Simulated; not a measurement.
## LuVO4: gradients before and after relaxing the atoms

Start: an entry of the Crystallography Open Database (COD) (listed for 1173 K).

Space group I4_1/amd:1 (No. 141); a = 7.0454, c = 6.2951 Å.

| site | Wyckoff | site symmetry | x | y | z |
| --- | --- | --- | --- | --- | --- |
| Lu | 4a | -4m2 | 0.0000 | 0.5000 | 0.2500 |
| V | 4b | -4m2 | 0.0000 | 0.0000 | 0.5000 |
| O | 16h | .m. | 0.0000 | 0.1879 | 0.3338 |

One atom of each set is listed; the run and its k-mesh use a cell of 12 atoms with edges of 5.89, 5.89, 5.89 Å.

Method: Kohn–Sham DFT, PBE, plane waves and PAW, scalar-relativistic, 420 eV cutoff, Γ-centred 5×5×5 k-points, Fermi–Dirac smearing 0.02 eV.

The largest force at the start is 1.4 eV/Å. Relaxing the ions at fixed cell moves them by 0.053 Å at most (atom 9, O) and 0.044 Å rms. End positions:

Lu (0.0000, 0.5000, 0.2500)
V (0.0000, 0.0000, 0.5000)
O (0.0000, 0.1873, 0.3254)

```
site  moved (Å)  first shell before   first shell after  V_zz before (10²¹ V/m²)  η before
  Lu      0.000  8 O at 2.26–2.48 Å  8 O at 2.25–2.44 Å                    15.65      0.00
   V      0.000       4 O at 1.69 Å       4 O at 1.72 Å                    -2.03      0.00
   O      0.053       1 V at 1.69 Å       1 V at 1.72 Å                    -2.23      0.59
```

Question: How do the gradients change?

Answer: 

```
site  V_zz after  η after  change of V_zz
  Lu       14.35     0.00           -1.30
   V       -3.45     0.00           -1.42
   O       -2.03     0.91           +0.20
```

The largest change of V_zz is on V, from -2.03 to -3.45. In per cent, |V_zz| changes by -8 on Lu, +70 on V, -9 on O (all sites that start above 0.5). Where |V_zz| stays above 0.1, η moves most on O, from 0.59 to 0.91.

Without spin–orbit coupling the gradients at and beside Lu can be off by some per cent, at some sites by more.

Timing: of two timed runs behind this (inputs of 12 atoms), the shorter took 28 s of wall time and the longer 66 s, on one thread of Arm Neoverse V1. Launch command: `dft run input.yaml --threads 1 --pin off --max-ram 2560MiB --backend cpu --events-out ev --progress --plain --runs-dir out`. The hosts were shared with other jobs. The program was a development build.
